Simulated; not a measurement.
**Eu on a Sr site in SrMoO4, calculated**

Level of theory: PBE+U (Eu 6 eV), collinear spin, scalar-relativistic; plane waves to 420 eV (PAW set soft_2), k-mesh 2×2×2 shifted by half a step. The host itself was relaxed with PBE.

The relaxed host crystal (Kohn–Sham gap 3.71 eV over the whole zone):

```cif
data_structure
_symmetry_space_group_name_H-M 'P 1'
_symmetry_Int_Tables_number 1
_cell_length_a 7.2147
_cell_length_b 7.2147
_cell_length_c 7.2147
_cell_angle_alpha 135.516
_cell_angle_beta 135.516
_cell_angle_gamma 64.729
_cell_volume 181.79
loop_
_atom_site_label
_atom_site_type_symbol
_atom_site_fract_x
_atom_site_fract_y
_atom_site_fract_z
_atom_site_occupancy
Sr1 Sr 0.00000 0.00000 0.00000 1
Sr2 Sr 0.75000 0.25000 0.50000 1
Mo1 Mo 0.50000 0.50000 0.00000 1
Mo2 Mo 0.25000 0.75000 0.50000 1
O1 O 0.03561 0.43171 0.12836 1
O2 O 0.44664 0.34275 0.62836 1
O3 O 0.09275 0.96439 0.39610 1
O4 O 0.56829 0.69664 0.60390 1
O5 O 0.18171 0.55336 0.89610 1
O6 O 0.71439 0.81829 0.37164 1
O7 O 0.30336 0.90725 0.87164 1
O8 O 0.65725 0.28561 0.10390 1
```

Supercell of 24 atoms, rows of the matrix [[0,0,-1],[-1,-1,-1],[-1,1,0]] times the cell vectors; Eu on a Sr site at (0.000, 0.000, 0.000) in fractions of the cell above. Atoms are relaxed at the host's cell, from a start shaken by 0.03 Å near the defect; charged cells sit in a uniform background. The cell loses 1 of its 4 Sr, so this is a heavily doped crystal.

The defect was relaxed in the charges +1, 0. Distances from the Eu atom (Å), by shell of the perfect crystal:

| shell | perfect crystal | state A | state B |
| --- | --- | --- | --- |
| 8 O | 2.63 (2.62 to 2.65) | 2.63 (2.61 to 2.65) | 2.53 (2.52 to 2.55) |

| state | moment of the cell (μB) | moment on Eu (μB) | 4f electrons on Eu | gap of the cell on the mesh (eV) | carriers |
| --- | --- | --- | --- | --- | --- |
| A | 7.00 | 6.78 | 7.0 | 2.01 | none in the bands |
| B | 6.00 | 5.94 | 6.1 | 0.95 | none in the bands |

On this mesh the host's own supercell has a gap of 3.90 eV.

Which state has which charge?

A has charge 0; B has charge +1.

What do these numbers say about the valence and the carriers?

The moment on Eu matches Eu3+ (4f6) at charge +1 and Eu2+ (4f7) at charge 0.

Which charge does the defect take as the Fermi level crosses the gap?

Charge-transition levels, with point-charge and potential-alignment terms: (+1/0) lies 1.26 eV above the valence band top. Lowest charge for a Fermi level at the valence band top: +1, at mid gap: 0, at the conduction band bottom: 0 (among the charges +1, 0).

No formation energy is given, since the elements' reference energies were found without the U used here.

Relaxed cell at charge +1:

```
SrMoO4 Eu_Sr charge 1
1.0
    -2.7309   -2.7309    6.0939
    -2.7309   -2.7309   -6.0939
     5.4617   -5.4617    0.0000
Eu Sr Mo O
1 3 4 16
Direct
  0.0011 0.0004 0.0005
  0.4999 0.5019 0.5005
  0.5006 0.0010 0.2515
  0.0007 0.5011 0.7496
  0.0034 0.9984 0.5005
  0.4982 0.5036 0.0005
  0.5025 0.0034 0.7589
  0.9983 0.4992 0.2421
  0.6053 0.2687 0.7077
  0.0999 0.7664 0.1826
  0.2685 0.1014 0.4519
  0.7692 0.6246 0.9507
  0.6494 0.9782 0.9390
  0.1271 0.4725 0.4300
  0.5293 0.8747 0.5710
  0.0235 0.3524 0.0619
  0.9791 0.1242 0.6960
  0.4636 0.6322 0.1845
  0.9003 0.7333 0.5491
  0.3773 0.2326 0.0503
  0.2354 0.9017 0.8184
  0.7330 0.3964 0.2934
  0.8776 0.0227 0.3049
  0.3695 0.5382 0.8165
```

Caveats: open f or d shells may hold a state above the lowest; semilocal functionals make gaps too small, which shifts levels too; small supercell, so energies and levels can be off by tenths of an eV; one random start near the defect, so other minima are possible.

Neutral Eu fits the Sr site almost without strain, as expected from the similar sizes of Eu2+ and Sr2+. Removing an electron shortens the mean Eu–O distance from 2.63 to 2.53 Å. The electron comes from the compact 4f shell, so the contraction reflects the stronger attraction between Eu3+ and the oxide ions rather than any loss of bonding. The smaller cell gap at charge +1 probably marks the emptied 4f state, lying between the O 2p and Mo 4d bands.

With the (+1/0) level at 1.26 eV, Eu2+ is favoured over most of the gap. Yet Eu in SrMoO4 prepared in air is well known as a red-emitting Eu3+ centre. Compensating acceptors and oxidising conditions can hold the Fermi level low, but the chosen U may also place the occupied 4f level too deep. The moment at charge +1 is spin only: spin–orbit coupling gives free Eu3+ a nonmagnetic ground state, so 6.00 μB should not be read as a measurable low-temperature moment.

Cost: 6 of the runs behind this took 2 s to 3.9 min of wall time each (median 26 s), on 8 threads of Intel Xeon at 2.6 GHz (Ice Lake). Of these: PBE single point (24 atoms), 2 s; PBE cell relaxation (12 atoms), 24 s; PBE+U relaxation (2 runs, 24 atoms), 29 to 61 s each; PBE phonon run, 3.9 min. Launch command: `dft run input.yaml --threads 8 --pin off --max-ram 14336MiB --backend cpu --events-out ev --progress --plain --runs-dir out`. Each time covers all that its run computed. The machines were shared, so the times are rough. The program was a development build.
